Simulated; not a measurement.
Crystal: SrBi2O6.

```xyz
9
Lattice="5.5406 0.0000 0.0000 -2.7703 4.7983 0.0000 0.0000 0.0000 5.3400" Properties=species:S:1:pos:R:3 pbc="T T T"
Bi    2.7703    1.5994    2.6700
Bi    0.0000    3.1989    2.6700
Sr    0.0000    0.0000    0.0000
O     1.7392    3.0124    3.8640
O     2.0622    0.0000    3.8640
O    -1.0311    1.7859    3.8640
O     1.0311    1.7859    1.4760
O    -1.7392    3.0124    1.4760
O     3.4784    0.0000    1.4760
```

| Item | Value |
| --- | --- |
| Program | unnamed code |
| Task | relaxation of cell and atoms |
| Functional | r2SCAN |
| Potentials or basis | built-in PAW |
| Cutoff | 500 eV (not typed: the program's choice for these potentials) |
| k mesh | 6 × 6 × 5 |
| Occupations | fermi-dirac, width 0.05 eV |
| Spin | no spin polarisation |

At the start: volume 15.77 Å³/atom.

How do energy, volume and symmetry change on relaxing?

It ends after 4 steps and the volume is 16.03 Å³/atom (+1.6 %); space group P-31m (No. 162, to 0.05 Å).

Step by step:
```
step  energy change (eV)  largest force (eV/Å)  volume (Å³)
   1              0.0000                0.3661       141.97
   2             -0.0361                0.0036       144.43
   3             -0.0363                0.0018       144.30
   4             -0.0371                0.0018       144.30
```

Final structure:
```
Bi Sr O
1.0
     5.57131    0.00000    0.00000
    -2.78566    4.82490    0.00000
     0.00000    0.00000    5.36799
Bi Sr O
2 1 6
Direct
  0.66667 0.33333 0.50000
  0.33333 0.66667 0.50000
  0.00000 0.00000 0.00000
  0.62935 0.62935 0.71700
  0.37065 0.00000 0.71700
  0.00000 0.37065 0.71700
  0.37065 0.37065 0.28300
  0.00000 0.62935 0.28300
  0.62935 0.00000 0.28300
```

Caveat: the plane-wave basis is chosen anew once the cell has moved, so the energies of steps on either side of that aren't comparable; the PAW data sets come from PBE, with cores solved anew for the run's functional, which leaves a small shift of forces and pressure.

The r2SCAN cell relaxation behind this (9 atoms in its input) took 1.9 min of wall time on 4 threads of Intel Xeon at 2.5 GHz (Skylake/Cascade Lake), with a peak memory of 0.99 GiB. The command was `dft run input.yaml --threads 4 --pin off --max-ram 11264MiB --backend cpu --events-out ev --progress --plain --runs-dir out`. The host was shared, and the program was a development build.
